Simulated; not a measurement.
# EuCr₂As₂, space group I4/mmm: a dry run that shows the plan

With the DFT code, driven from Python.

`POSCAR_eucr2as2`
```text
EuCr2As2
1.0
  -2.01669800    2.01669800    5.95822600
   2.01669800   -2.01669800    5.95822600
   2.01669800    2.01669800   -5.95822600
Eu Cr As
1 2 2
Direct
   0.00000000    0.00000000    0.00000000
   0.75000000    0.25000000    0.50000000
   0.25000000    0.75000000    0.50000000
   0.63423500    0.63423500    0.00000000
   0.36576500    0.36576500    0.00000000
```

At the Python prompt:
```pycon
>>> import warnings
>>> import dft as az
>>> from ase.io import read
>>> warnings.simplefilter("ignore", az.DeckWarning)
>>> atoms = read("POSCAR_eucr2as2", format="vasp")
>>> structure = az.Crystal.from_ase(atoms).moments(Eu=9.1, Cr=3.9)
>>> len(structure.resolved().sites)
5
>>> model = (
...     structure.calculation()
...     .kpoints(spacing=0.26)
...     .functional(az.Functional.PBESOL)
...     .spin(az.SpinTreatment.COLLINEAR)
...     .occupations(az.OccupationsMethod.COLD)
... )
>>> session = model.session()
>>> print("features:", ", ".join(session.active_features))
features: AnyPaw, Paw, PbeFamilyXc, FractionalOccupations, ColdSmearing, CollinearSpin
>>> print("SCF threshold (eV):", session.dr2_threshold)
SCF threshold (eV): 1e-07
>>> planned = session.plan(dry_run=True)
>>> told = planned.describe()
>>> for name in ("ecut_ev", "ecutrho_ev", "n_bands", "nominal_top_band", "n_pw_range", "fft_dense", "fft_smooth", "n_sym_ops", "cell_volume_ang3"):
...     print(f"{name:18s} {told[name]}")
...
ecut_ev            420.0
ecutrho_ev         1680.0
n_bands            56
nominal_top_band   38
n_pw_range         [1873, 1916]
fft_dense          [27, 27, 45]
fft_smooth         [27, 27, 45]
n_sym_ops          16
cell_volume_ang3   96.93010849062189
>>> for notice in planned.prep()["deck_notices"]:
...     print("resolved:", notice["kind"])
...
resolved: cutoff_auto_derived
resolved: cutoff_auto_derived
resolved: fft_grid_basis_resolved
resolved: n_bands_auto_derived
resolved: mixing_algorithm_auto_resolved
resolved: given_moment_on_shells
resolved: check_enabled
```

The structure comes from a database and needn't be a stable phase.

Time and hardware: the run behind this (5 atoms in its input) took 1.8 s on one thread of Intel Xeon Platinum 8375C (Ice Lake). The host was shared with other jobs. The program was a development build.
